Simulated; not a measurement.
## AlPt3 under changes of volume

One of the cells (14.715 Å³/atom); the others are scaled copies at fixed shape and fractional positions:

```
Pt Al
1.0
     3.88993    0.00000    0.00000
     0.00000    3.88993    0.00000
     0.00000    0.00000    3.88993
Pt Al
3 1
Direct
  0.50000 0.00000 0.50000
  0.50000 0.50000 0.00000
  0.00000 0.50000 0.50000
  0.00000 0.00000 0.00000
```

The cell comes from a database or a generator and needn't be the stable form of this composition.

| Quantity | Value |
| --- | --- |
| Program | unnamed code |
| Functional | LDA |
| Potentials or basis | all-electron LAPW, scalar-relativistic |
| Cutoff | 255 eV (chosen from the basis error) |
| Basis error allowed | 0.002 eV/atom |
| k mesh | 7 × 7 × 7 |
| Occupations | fermi-dirac, width 0.05 eV |
| Spin | no spin polarisation |

```csv
volume (Å³/atom),energy over the lowest point (meV/atom),pressure (GPa)
13.832,10.32,8.8
14.127,0.00,2.6
14.421,?,?
14.715,10.43,-7.8
15.009,28.78,-12.0
15.304,54.50,-15.8
15.598,86.71,-19.1
```

Problem. What does the run at 14.421 Å³/atom give?

Solution. Energy over the lowest point 0.45 meV/atom; pressure -2.9 GPa.

Worked out: A Birch-Murnaghan fit of order 3 (a polynomial in V^(-2/3)) to the other rows has its minimum at 14.26 Å³/atom with B0 = V·E''(V) = 268 GPa and B' = 5.1. It gives 0.48 meV/atom at 14.421 Å³/atom, against the run's 0.45, and -dE/dV = -3.0 GPa, against -2.9.

Energies are extrapolated to zero smearing.

Time and hardware: 7 timed runs behind this (LDA single point; inputs of 4 atoms) took 9.4 to 12 s of wall time each (median 10 s), on 2 threads of Intel Xeon 6975P-C (Granite Rapids). Launch command: `dft run input.yaml --threads 2 --pin off --max-ram 6144MiB --backend cpu --events-out ev --progress --plain --runs-dir out`. The hosts were shared, and the program was a development build.
